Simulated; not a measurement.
**CsHSO4: field gradients at two levels of theory**

Cell: a Materials Project structure (computed, not necessarily an observed phase).

```cif
data_CsHSO4
_symmetry_space_group_name_H-M 'P2_1/m'
_symmetry_Int_Tables_number 11
_cell_length_a 5.6033
_cell_length_b 5.9465
_cell_length_c 7.2972
_cell_angle_alpha 90.000
_cell_angle_beta 100.156
_cell_angle_gamma 90.000
loop_
_atom_site_label
_atom_site_type_symbol
_atom_site_symmetry_multiplicity
_atom_site_Wyckoff_symbol
_atom_site_fract_x
_atom_site_fract_y
_atom_site_fract_z
Cs Cs 2 e 0.0139 0.2500 0.7153
H H 2 b 0.5000 0.5000 0.0000
S S 2 e 0.5456 0.7500 0.7593
O7 O 4 f 0.3777 0.4567 0.1168
O9 O 2 e 0.6874 0.7500 0.6108
O12 O 2 e 0.7180 0.2500 0.2987
```

One atom of each set is listed.

First run. Computed with an electronic-structure code: DFT, PBE, plane waves and PAW, scalar-relativistic, 420 eV cutoff, Γ-centred 4×4×3 k-points, Fermi–Dirac smearing 0.02 eV.

```json
{"site": "Cs", "V_zz (10²¹ V/m²)": "-2.42", "η": "0.94"}
{"site": "H", "V_zz (10²¹ V/m²)": "0.49", "η": "0.59"}
{"site": "S", "V_zz (10²¹ V/m²)": "-3.87", "η": "0.81"}
{"site": "O7", "V_zz (10²¹ V/m²)": "14.02", "η": "0.43"}
{"site": "O9", "V_zz (10²¹ V/m²)": "12.81", "η": "0.05"}
{"site": "O12", "V_zz (10²¹ V/m²)": "12.67", "η": "0.01"}
```

Second run. The same atoms and settings, except that the functional is r2SCAN and the cutoff is 500 eV.

Task: Given the first result, estimate the second.

Result: 

```csv
site,V_zz,η,change of V_zz
Cs,-2.69,0.93,-0.27
H,0.36,0.81,-0.13
S,-4.16,0.80,-0.29
O7,14.51,0.43,+0.49
O9,13.22,0.05,+0.41
O12,13.13,0.01,+0.46
```

The largest change of V_zz is on O7, from 14.02 to 14.51. In per cent, |V_zz| changes by +11 on Cs, +7 on S, +3 to +4 on O (all sites that start above 0.5). Where |V_zz| stays above 0.1, η moves most on H, from 0.59 to 0.81.

Without spin–orbit coupling (the program notes it for Cs) the gradients can shift by some per cent, and by up to a factor of two, as the program warns.
For the first run: The largest force is 0.3 eV/Å, so the atoms aren't at the calculated equilibrium and relaxing them would move these values.
For the second run: The largest force is 0.5 eV/Å, so the atoms aren't at the calculated equilibrium and relaxing them would move these values.

Timing: of two timed runs behind this (inputs of 14 atoms), the shorter took 22 s of wall time and the longer 45 s, on one thread of Arm Neoverse V2. Launch command: `dft run input.yaml --threads 1 --pin off --max-ram 2560MiB --backend cpu --events-out ev --progress --plain --runs-dir out`. The hosts were shared with other jobs. The program was a development build.
